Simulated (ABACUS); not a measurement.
## CsAu under changes of volume

One of the cells (38.600 Å³/atom); the others are scaled copies at fixed shape and fractional positions:

```xyz
2
Lattice="4.2580 0.0000 0.0000 0.0000 4.2580 0.0000 0.0000 0.0000 4.2580" Properties=species:S:1:pos:R:3 pbc="T T T"
Au    0.0000    0.0000    0.0000
Cs    2.1290    2.1290    2.1290
```

```yaml
Program: ABACUS 3.10.1
Functional: PBE
Potentials_or_basis: PseudoDojo NC SR 0.4.1 PBE standard
Cutoff: 1034 eV
Density_cutoff: 4136 eV
Basis: plane waves
k_mesh: 6 × 6 × 6
Occupations: fermi-dirac, width 0.05 eV
Spin: no spin polarisation
```

```tsv
volume (Å³/atom)	energy over the lowest point (meV/atom)	pressure (GPa)	gap on the mesh (eV)
36.284	28.85	2.0	0.89
37.056	20.19	1.6	0.92
37.828	13.31	1.3	0.95
38.600	8.01	0.9	0.98
39.372	4.12	0.7	1.01
40.144	?	?	?
40.916	0.00	0.2	1.06
```

Question: What does the run at 40.144 Å³/atom give?

Answer: Energy over the lowest point 1.49 meV/atom; pressure 0.4 GPa; gap on the mesh 1.04 eV.

Worked out: A Birch-Murnaghan fit of order 3 (a polynomial in V^(-2/3)) to the other rows has its minimum at 41.71 Å³/atom, just outside them, with B0 = V·E''(V) = 10.1 GPa and B' = 5.0. It gives 1.50 meV/atom at 40.144 Å³/atom, against the run's 1.49, and -dE/dV = 0.4 GPa, against 0.4. A straight line through the other rows of the gap, of slope 1.43 eV per unit of ln V, gives 1.03 eV, against the run's 1.04.

Energies are extrapolated to zero smearing.

Caveats: spin-orbit coupling is left out, which moves the levels of the heavy elements.

A mesh can miss the band edges.

Cost: 7 timed runs behind this (PBE equation of state; inputs of 2 atoms) took 12 to 14 s of wall time each (median 12 s), on 4 MPI ranks of Intel Xeon Platinum 8259CL (Skylake/Cascade Lake). Launch command: `OMP_NUM_THREADS=1 mpirun -np 4 abacus > log`. The hosts were shared with other jobs.
